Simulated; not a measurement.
The elements of this relaxed crystal are hidden behind letters.

```
lattice vectors (Å)
   3.3880    0.0000    0.0000
  -1.6940    2.9341    0.0000
   0.0000    0.0000   11.8045
fractional positions
X 0.6667 0.3333 0.8994
X 0.3333 0.6667 0.3994
X 0.6667 0.3333 0.6006
X 0.3333 0.6667 0.1006
Z 0.0000 0.0000 0.7500
Z 0.0000 0.0000 0.2500
```

Theory: DFT PBE, scalar-relativistic, plane waves, PAW. Settings of the last relaxation (6-atom cell): 420 eV, 12×12×4 k points, Gaussian smearing of 0.10 eV, no spin polarisation.

- Space group: P6_3/mmc (No. 194)
- Conventional cell: a = 3.388 Å, c = 11.805 Å
- Volume per atom: 19.56 Å³
- Density: 11.01 g/cm³
- Energy over the elements: −1.03 eV/atom
- Gap on the 12×12×4 mesh of the 6-atom cell: 0 eV (a metal)

Energies are uncorrected and count from the elements' standard states at the same level.

Problem. X is a d-block element of period 6 and Z is a p-block element of period 3. Which elements are they?

Solution. X = Hf, Z = S, so the formula is Hf2S. Density times volume gives a mean mass of 11.01 × 19.56/1.6605 = 129.7 u per atom, and this set has 129.7 u. Around Hf lie 3 S at 2.63 Å, 3 Hf at 3.08 Å and 7 Hf at 3.39–3.53 Å; S is surrounded by 6 Hf at 2.63 Å. Other sets within the hints have nearly the same mass, so mass alone doesn't settle it; this one was computed.

These runs have no spin–orbit coupling, which can matter for Hf. Symmetry constrained the relaxation, so the result can be a saddle point.

Wall-clock times with 6 atoms in the input, where recorded: PBE single point, 6.5 s; PBE cell relaxation, 3.2 min. They ran on one thread of Intel Xeon Platinum 8259CL (Skylake/Cascade Lake). Launch command: `dft run input.yaml --threads 1 --pin off --max-ram 2560MiB --backend cpu --events-out ev --progress --plain --runs-dir out`. This isn't a like-for-like benchmark. The hosts were shared, and the program was a development build.
